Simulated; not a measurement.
CrN:

```
Cr N
1.0
     0.00000    2.19986    2.19986
     2.19986    0.00000    2.19986
     2.19986    2.19986    0.00000
Cr N
1 1
Direct
  0.75000 0.75000 0.75000
  0.00000 0.00000 0.00000
```

The cell comes from a database or a generator and needn't be the stable form of this composition.

Base run:

* Program: an electronic-structure code
* Functional: PBEsol
* Potentials or basis: built-in PAW
* Cutoff: 420 eV (not typed: the program's choice for these potentials)
* k mesh: 10 × 10 × 10
* Occupations: fermi-dirac, width 0.05 eV
* Spin: no spin polarisation

Its results: band gap on the k mesh none (metal or under the smearing width); pressure -19.5 GPa.

**Question.** The run is repeated on the same cell with these changes: spin from no spin polarisation to collinear spin, ferromagnetic start. What comes out?

**Answer.** Band gap on the k mesh none (metal or under the smearing width); pressure -9.6 GPa; net moment 1.87 μB per cell; site moments Cr +1.57; N -0.09 μB.

Caveats: the PAW data sets come from PBE, with cores solved anew for the run's functional, which leaves a small shift of forces and pressure; a cell with one magnetic atom can't hold antiferromagnetic order, which such compounds often take (some runs).

Cost: of two timed runs behind this (PBEsol single point; inputs of 2 atoms), the shorter took 0.85 s of wall time and the longer 2.4 s, on 2 threads of AMD EPYC 7R43 (Zen 3). Launch command: `dft run input.yaml --threads 2 --pin off --max-ram 5632MiB --backend cpu --events-out ev --progress --plain --runs-dir out`. The hosts were shared with other jobs. The program was a development build.
